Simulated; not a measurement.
# Ga2O3 (P1): band structure with r2SCAN

Aim: the band structure of Ga2O3 with r2SCAN.

Program: an electronic-structure code. These are calculated values, not measurements. Logs are shortened: lines on timing, memory, paths and dates and some standing lists are left out, and cuts for length are marked.

### 1 Starting point

The typed cell holds 10 atoms: a = 5.282 Å, b = 5.069 Å, c = 5.559 Å, α = 62.66°, β = 59.82°, γ = 57.09°.

### 2 Band structure, r2SCAN

input.yaml

```yaml
crystal:
  lattice:
    - [2.58793443, 1.46547069, 4.365175]
    - [-2.35918559, 1.54185987, 4.21336773]
    - [0.1805294, -3.3803639, 4.40909768]
  atoms:
    - { symbol: Ga, position: [0.32497161, 0.37031145, 0.35198282] }
    - { symbol: Ga, position: [0.14725398, 0.14440322, 0.1397379] }
    - { symbol: Ga, position: [0.64084405, 0.65813649, 0.6333663] }
    - { symbol: Ga, position: [0.84656126, 0.8593385, 0.85637709] }
    - { symbol: O, position: [0.55723111, 0.95958374, 0.24781688] }
    - { symbol: O, position: [0.24925324, 0.55421211, 0.94762607] }
    - { symbol: O, position: [0.95847097, 0.24754537, 0.54997002] }
    - { symbol: O, position: [0.44956687, 0.04089686, 0.75390591] }
    - { symbol: O, position: [0.74628567, 0.43622555, 0.08054474] }
    - { symbol: O, position: [0.07956124, 0.72934671, 0.43867228] }
hamiltonian:
  xc: r2scan
  pseudopotentials: { kind: paw }
kpoints:
  mp_grid: { grid: [7, 7, 6] }
  band_path:
    path:
      - [[0.0, 0.0, -0.5], [0.0, 0.0, 0.0], [0.5, 0.5, 0.5]]
      - [[0.5, 0.5, 0.0], [0.0, 0.0, 0.0], [0.0, -0.5, 0.0]]
      - [[0.0, -0.5, -0.5], [0.0, 0.0, 0.0], [0.5, 0.0, 0.5]]
      - [[0.5, 0.0, 0.0], [0.0, 0.0, 0.0]]
    npoints: 10
scf:
  occupations: { method: fermi_dirac, width: 0.05 }
  n_extra_bands: 25
output:
  forces: true
  stress: true
  eigenvalues: true
  fatbands: false
```

Potentials or basis: built-in PAW.

Started as:

```bash
> dft run input.yaml --threads 4 --pin off --max-ram 11264MiB --backend cpu --events-out ev --progress --plain --runs-dir out
```

Log:

```text
Warning: RAYON_NUM_THREADS=4 ignored (pool sized by the plan → 4); use --threads N
scf.n_extra_bands = 25 over 44 filled bands (N_el = 88.0): the run solves 69 bands
Engine: dft, aarch64-unknown-linux-gnu
Pseudopotentials: kind: paw
Pseudopotential: Ga, paw, valence charge 13, recommended cutoff 500 eV (meta_gga), Ga.paw
Pseudopotential: O, paw, valence charge 6, recommended cutoff 500 eV (meta_gga), O.paw
Functional definition: r2SCAN
  parameter k0 = 0.174
  parameter k1 = 0.065
  parameter a1 = 4.9479
  exchange = r2scan_x(k0 = k0, k1 = k1, a1 = a1)
  correlation = r2scan_c
Crystal: 10 atoms, lattice volume = 104.408 Å³
Basis set: ecut = 500 eV, 2639 PW (Γ), exchange–correlation on 160×160×180 points (64 copies of the dense FFT grid, shifted against one another)
Bands: 69, of which v1, the nominal top of the filled ones, is band 44 counted from 1 (43 counted from 0)
Symmetry: 1 space group operations
Space group: P1 (ITA 1), of the structure as read, at distance tolerance 4.7e-5 Å
k-points: 148 of 294 (time reversal used)
Non-local potential: Ga, projectors of the file, l = 0: 2, l = 1: 2, l = 2: 3, l = 3: 1
Non-local potential: O, projectors of the file, l = 0: 2, l = 1: 2, l = 2: 1
PAW form: soft (Blöchl's): semilocal exchange-correlation on the pseudo side does not see the compensation charge
PAW frozen core: Ga, regenerated for the run's functional (the file was generated under x = pbe(κ = 0.804, μ = 0.2195149727645171), c = pbe(β = 0.06672455060314922))
PAW frozen core: O, regenerated for the run's functional (the file was generated under x = pbe(κ = 0.804, μ = 0.2195149727645171), c = pbe(β = 0.06672455060314922))
PAW one-centre angular grid: Ga, 590 points (default); XC on 160 Gauss nodes
PAW one-centre angular grid: O, 302 points (default); XC on 160 Gauss nodes
Initial density: superposition of atomic densities (neutral atoms: chi_scale 0, normalization atom), corrected by the library's trained network
Initial wavefunctions: pseudopotential atomic-orbital guess
Functional: x = r2scan, c = r2scan; τ floored in thin density (d = 2e-4 eV/Å³)
SCF iter   1: F=—  HF=-18575.177746 eV  |F-HF|=—  |Δ(HF+E_count)|=         —  Δρ=1.45e-2  dr2=1.16e-1  dr2_τ=3.42e-1  ethr=1.77e-3  ⟨swp⟩=5.5  Hψ=40392  notcnv=0  defer=501
preconditioner: auto → Resta (q_TF=auto, 2.652 Å⁻¹)  ε∞=3.2  [insulator: Δε(μ)=2.085 eV  Ē_g=22.899 eV  σ=0.050 eV  W_gap=1.00  n_scr=30 (ndim 8)  ℏωp=34.1 eV  f_vac=0.013  D(μ)=0.00/eV (n_scr^D=0)  ε∞_Penn≈3.2]
SCF iter   2: F=—  HF=-18575.338673 eV  |F-HF|=—  |Δ(HF+E_count)|=   1.61e-1  Δρ=7.00e-3  dr2=2.79e-2  dr2_τ=1.50e-3  ethr=1.32e-4  ⟨swp⟩=2.0  Hψ=19182  notcnv=0  defer=2869
SCF iter   3: F=—  HF=-18575.339268 eV  |F-HF|=—  |Δ(HF+E_count)|=   5.95e-4  Δρ=3.25e-3  dr2=3.88e-3  dr2_τ=4.16e-4  ethr=3.17e-5  ⟨swp⟩=3.0  Hψ=14487  notcnv=0  defer=2869
SCF iter   4: F=—  HF=-18575.338488 eV  |F-HF|=—  |Δ(HF+E_count)|=   7.80e-4  Δρ=5.68e-4  dr2=2.93e-4  dr2_τ=8.20e-5  ethr=4.41e-6  ⟨swp⟩=2.0  Hψ=12696  notcnv=0  defer=2869
SCF iter   5: F=—  HF=-18575.338500 eV  |F-HF|=—  |Δ(HF+E_count)|=   1.27e-5  Δρ=1.62e-4  dr2=1.22e-5  dr2_τ=2.10e-6  ethr=3.33e-7  ⟨swp⟩=2.0  Hψ=13479  notcnv=0  defer=2869
SCF iter   6: F=—  HF=-18575.338557 eV  |F-HF|=—  |Δ(HF+E_count)|=   5.66e-5  Δρ=6.60e-5  dr2=3.70e-6  dr2_τ=5.29e-7  ethr=1.38e-8  ⟨swp⟩=2.0  Hψ=13855  notcnv=0  defer=2869
SCF iter   7: F=—  HF=-18575.338556 eV  |F-HF|=—  |Δ(HF+E_count)|=   7.51e-7  Δρ=1.46e-5  dr2=1.83e-7  dr2_τ=1.91e-8  ethr=4.21e-9  ⟨swp⟩=2.0  Hψ=13540  notcnv=0  defer=2869
SCF iter   8: F=-18575.338556 eV  HF=-18575.338556 eV  |F-HF|=2.91e-8  |Δ(HF+E_count)|=   6.02e-8  Δρ=6.99e-6  dr2=4.68e-8  dr2_τ=3.85e-9  ethr=1.14e-10  ⟨swp⟩=10.1  Hψ=54696  notcnv=0
SCF 1 converged in 8 iterations: F = -18575.338556 eV  dr2 = 4.68e-8
NSCF: frozen V_eff on 74 k-points
SCF converged after 8 iterations
Free energy (F): -18575.338556 eV
Harris-Foulkes:  -18575.338556 eV  (|F-HF|=2.91e-8)
Internal energy: -18575.338556 eV  (E = F + TS)
E sigma→0 (E₀):  -18575.338556 eV
Fermi energy:    9.193107 eV
--- Per-component energies (eV) ---
  E_band       = -149.981503
  E_kinetic    = 1515.759172
  E_local      = -8890.646595  (includes V_loc(G=0)·N_el)
  E_nonlocal   = 2028.333407
  E_hartree    = 3998.835053
  E_xc         = -680.970135
  E_vxc        = -858.804152  (∫ρ·V_xc dr)
  E_paw        = -9016.959717  (= ΣΔE_a)
  E_vpaw       = -1993.633504  (= ΣTr[D̂ρ^β])
  E_aug_tail   = 0.005911  (compensation charges beyond the density's cutoff)
  E_vtau       = 51.326490  (kinetic-family band-sum trace: ∫τ·v_τ [+ j·A + Jᵃ·Aᵃ] dr)
  E_ewald      = -7526.891728
  E_core_change = -2.803925  (= ΣΔE_core)
  E_smearing   = -0.000000  (= −TS)
  E_closure    = -0.000000  (closes the sum)
  Σ components = -18575.338556   (vs F -18575.338556, Δ=0.00e0)
--- Forces (eV/Å), atoms counted from 1 ---
  atom   1  Ga     4.56660756     1.49893352    -0.52073705
  atom   2  Ga    -0.15379119    -0.39528546    -0.75518952
  atom   3  Ga    -0.19393481    -0.53933207    -0.98981423
  atom   4  Ga     0.59922137    -0.18617982     0.57078144
  atom   5  O     -0.09139972    -0.12792247    -0.50719831
  atom   6  O     -0.44644424     0.44449682    -0.35781764
  atom   7  O     -0.73210851    -0.94946823    -0.54512080
  atom   8  O      0.44381469    -0.15841603     0.74547790
  atom   9  O      0.23559357     0.76399232     0.01863432
  atom  10  O     -4.22757174    -0.35081484     2.34099177
  max |Σ_I F_I| component: 1.30e-5 eV/Å
--- Stress (GPa, compression-positive) ---
       -3.304133       3.021353      -9.168989
        3.021352     -31.031006       3.315708
       -9.168987       3.315706       6.418985
  P = ⅓ Tr σ = -9.3054 GPa (-93.054 kbar)
--- Band table (eV; the first three rows and the last of 148) ---
  k-point 0: bands = ["-11.9178", "-10.5674", "-10.2847", "-10.1626", "-9.8059", "-9.3085", "-5.6923", "-5.6491", "-5.6324", "-5.5745", "-5.5392", "-5.5310", "-5.5093", "-5.4683", "-5.4456", "-5.3988", "-5.3559", "-5.3268", "-5.2920", "-5.1577", "-5.0816", "-5.0594", "-5.0024", "-4.9620", "-4.6602", "-4.2994", "1.1548", "1.3046", "2.5991", "2.9712", "3.6813", "3.9085", "4.1741", "4.5368", "4.6894", "6.5810", "6.7719", "6.9083", "6.9866", "7.0827", "7.2625", "7.5339", "7.6344", "8.0627", "10.1481", "14.0604", "14.6217", "15.9684", "16.8723", "17.5479", "18.2298", "18.6661", "19.3539", "19.9410", "20.3645", "20.8845", "21.3392", "21.7435", "21.7911", "23.5481", "23.7733", "24.6112", "24.6885", "26.7895", "26.9260", "27.3345", "27.6780", "27.9114", "28.0813"]
  k-point 1: bands = ["-11.8457", "-10.6118", "-10.3263", "-10.1774", "-9.8009", "-9.3161", "-5.6859", "-5.6439", "-5.6232", "-5.5711", "-5.5407", "-5.5207", "-5.5048", "-5.4676", "-5.4522", "-5.3970", "-5.3478", "-5.3136", "-5.2857", "-5.1574", "-5.0907", "-5.0558", "-5.0183", "-4.9675", "-4.7010", "-4.3449", "1.2669", "1.4306", "2.5670", "2.9970", "3.3959", "4.1356", "4.5854", "4.7257", "5.0481", "5.9013", "6.3056", "6.5967", "6.9698", "7.0645", "7.1675", "7.5120", "7.6656", "8.0395", "10.9068", "14.2057", "14.5785", "15.7299", "16.5860", "17.2313", "18.4819", "18.8528", "19.3890", "19.8768", "20.5329", "20.8278", "21.3038", "21.6313", "21.8485", "23.4024", "23.7089", "24.4291", "24.8739", "25.6099", "26.5319", "27.0128", "27.7401", "28.0985", "28.2980"]
  k-point 2: bands = ["-11.6619", "-10.7736", "-10.3794", "-10.2010", "-9.7943", "-9.3308", "-5.6834", "-5.6159", "-5.6066", "-5.5697", "-5.5399", "-5.5125", "-5.4882", "-5.4701", "-5.4502", "-5.3993", "-5.3408", "-5.2898", "-5.2645", "-5.1783", "-5.1019", "-5.0520", "-5.0216", "-4.9671", "-4.7965", "-4.4397", "1.5249", "1.8030", "2.1985", "3.1505", "3.6216", "4.4546", "4.7484", "5.1575", "5.4004", "5.5457", "5.7635", "6.0785", "6.5750", "6.7746", "6.9206", "7.3715", "7.6760", "8.0295", "12.3315", "13.9475", "14.4979", "15.3652", "16.4230", "17.1178", "18.2404", "18.9369", "19.5345", "19.7772", "20.3346", "21.1251", "21.5018", "21.7153", "22.0383", "22.9343", "23.7540", "24.1544", "24.5058", "25.1238", "25.6856", "26.0991", "27.7373", "28.1744", "29.0379"]
  k-point 147: bands = ["-11.3522", "-10.8123", "-10.4331", "-10.2081", "-9.9569", "-9.4601", "-5.6940", "-5.6284", "-5.5924", "-5.5745", "-5.5503", "-5.5088", "-5.4927", "-5.4780", "-5.4581", "-5.4301", "-5.3919", "-5.2973", "-5.2685", "-5.1589", "-5.1253", "-5.0403", "-4.9931", "-4.9657", "-4.7901", "-4.4243", "1.3061", "1.8010", "2.1576", "3.0879", "4.0231", "4.1171", "4.6647", "5.4055", "5.7027", "5.8189", "6.0486", "6.3391", "6.6576", "6.7689", "6.9890", "7.2114", "7.4496", "7.8617", "13.3612", "14.0745", "14.2550", "15.2677", "16.3126", "17.3305", "18.1344", "18.4068", "18.9520", "19.3645", "19.9187", "20.6448", "21.3272", "21.7948", "22.2882", "22.6191", "23.0370", "23.6598", "24.3007", "25.1547", "25.3206", "26.4490", "27.1319", "27.4802", "28.5809"]
```

Run time: 77 s. Hardware: 4 threads of Arm Neoverse V2, shared host; peak memory 1.4 GiB.

Results:

```yaml
Free_energy: -18575.3386 eV
Pressure: -9.3 GPa
Largest_force: 4.845 eV/Å
Band_gap_on_the_k_mesh: 2.04 eV, indirect (least direct gap 2.09 eV)
Band_gap_along_the_path: 2.06 eV, indirect (least direct gap 2.09 eV)
```

Forces on the atoms (eV/Å):
```
Ga   4.567  1.499 -0.521
Ga  -0.154 -0.395 -0.755
Ga  -0.194 -0.539 -0.990
Ga   0.599 -0.186  0.571
O   -0.091 -0.128 -0.507
O   -0.446  0.444 -0.358
O   -0.732 -0.949 -0.545
O    0.444 -0.158  0.745
O    0.236  0.764  0.019
O   -4.228 -0.351  2.341
```

Stress tensor (GPa, compression positive):
```
 -3.30   3.02  -9.17
  3.02 -31.03   3.32
 -9.17   3.32   6.42
```

Levels at the corners of the path, in eV from the valence-band top:
```csv
point,band 42,band 43,band 44,band 45,band 46,band 47
X,-0.95,-0.41,-0.05,5.44,5.68,5.78
Γ,-0.55,-0.45,-0.02,2.06,5.98,6.54
Y,-0.87,-0.78,-0.57,4.89,5.34,6.86
L,-0.96,-0.66,-0.28,5.44,5.90,6.41
Γ,-0.55,-0.45,-0.02,2.06,5.98,6.54
Z,-0.86,-0.64,-0.27,5.44,5.84,5.86
N,-0.70,-0.57,-0.23,5.72,6.03,6.65
Γ,-0.55,-0.45,-0.02,2.06,5.98,6.54
M,-0.79,-0.47,-0.23,5.57,5.91,6.83
R,-0.97,-0.62,-0.13,5.39,5.63,6.05
Γ,-0.55,-0.45,-0.02,2.06,5.98,6.54
```

Caveat: the PAW data sets come from PBE, with cores solved anew for the run's functional, which leaves a small shift of forces and pressure; forces of over 1 eV/Å show positions far from the minimum, so gaps and moduli don't describe the material at rest.
